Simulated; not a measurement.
## Mg3Si: equation of state with r2SCAN

Mg3Si:

```
Si Mg
1.0
     3.12725    0.00000    0.00000
     0.00000    4.93519    0.00000
     0.00000    0.00000    5.19634
Si Mg
1 3
Direct
  0.50000 0.00000 0.16437
  0.50000 0.50000 0.84138
  0.00000 0.50000 0.32648
  0.00000 0.00000 0.66778
```

The cell comes from a database or a generator and needn't be the stable form of this composition.

```yaml
Program: an electronic-structure code
Task: equation of state
Functional: r2SCAN
Potentials_or_basis: built-in PAW
Cutoff: 500 eV
Density_cutoff: 2000 eV
k_mesh: 9 × 6 × 5
Occupations: fermi-dirac, width 0.05 eV
Spin: no spin polarisation
```

```yaml
Equilibrium_volume: 19.67 Å³/atom
Bulk_modulus_at_fixed_shape_and_positions: 48 GPa
Pressure_derivative_of_the_bulk_modulus: 3.9
```

Energy against volume, from the lowest point:
| volume (Å³/atom) | energy (meV/atom) |
| --- | --- |
| 18.847 | 5.53 |
| 19.248 | 1.39 |
| 19.649 | 0.00 |
| 20.050 | 1.09 |
| 20.451 | 4.44 |
| 20.852 | 9.82 |
| 21.252 | 17.05 |

All runs of the series together: 57 s on 2 threads of AMD EPYC 7R13 Processor (Zen 3), with other jobs on the host.

Caveat: the cell was scaled at fixed shape and fractional positions, which overstates the stiffness of a crystal with free parameters, most of all of layers and chains; the PAW data sets were made with another functional, which shifts forces and pressure a little.
